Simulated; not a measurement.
# Relaxation of CrB

Level of theory: DFT r2SCAN, scalar-relativistic, plane waves, PAW. (500 eV cutoff, 16×16×14 k-mesh, Gaussian smearing of 0.10 eV, no spin polarisation)

What was changed: relaxed at 30 GPa.

Other phases may be more stable at this pressure.

Command:

```bash
dft run input.yaml --threads 1 --pin off --max-ram 2560MiB --backend cpu --events-out ev --progress --plain --runs-dir out
```

Input:

```yaml
crystal:
  lattice:
    - [1.410987108, -3.797962996, 0.0]
    - [1.410987108, 3.797962996, 0.0]
    - [0.0, 0.0, 2.8250682288]
  atoms:
    - { symbol: Cr, position: [0.8540918259, 0.1459081741, 0.75] }
    - { symbol: Cr, position: [0.1459081741, 0.8540918259, 0.25] }
    - { symbol: B, position: [0.5653043373, 0.4346956627, 0.75] }
    - { symbol: B, position: [0.4346956627, 0.5653043373, 0.25] }
basis:
  ecutwfc: 500
kpoints:
  mp_grid: { grid: [16, 16, 14] }
hamiltonian:
  xc: r2scan
scf:
  occupations: { method: gaussian, width: 0.1 }
output:
  forces: true
  stress: true
  eigenvalues: true
relax:
  adjacent_minimum: "off"
  f_tol: 0.008
  max_steps: 50
  cell: { stress_tol: 0.08, p_target: 30.0 }
```

F is the free energy. Steps run on the plane waves of an earlier cell, but the last one, and at times one on the way, on a freshly chosen basis, so a repeated geometry can differ a little in energy. The relaxation lowers the enthalpy F + PV at the target pressure, so F itself can rise.

Steps:

```
step F − F(1) (eV) largest force component (eV/Å) V (Å³/atom) P (GPa)
   1         0.0000                           0.121        7.570    30.70
   2        -0.0039                           0.057        7.574    30.34
   3        -0.0072                           0.008        7.578    30.01
   4        -0.0074                           0.003        7.578    29.99
   5        -0.0074                           0.003        7.578    29.99
```

Relaxed structure:

```xyz
4
Lattice="1.4095 -3.8035 0.0000 1.4095 3.8035 0.0000 0.0000 0.0000 2.8273" Properties=species:S:1:pos:R:3 pbc="T T T"
Cr    1.4095   -2.6901    2.1205
Cr    1.4095    2.6901    0.7068
B     1.4095   -0.4984    2.1205
B     1.4095    0.4984    0.7068
```

The structure is orthorhombic, space group Cmcm (No. 63). Conventional cell: a = 2.819 Å, b = 7.607 Å, c = 2.827 Å, α = 90.00°, β = 90.00°, γ = 90.00°. Cr (site symmetry m2m) has 7 B at 2.09 to 2.19 Å as nearest neighbours. B (site symmetry m2m) has 2 B at 1.73 Å as nearest neighbours.

The run converged. It took 2.9 min on 1 thread of Arm Neoverse V2, with other jobs on the host, peak memory 0.76 GiB.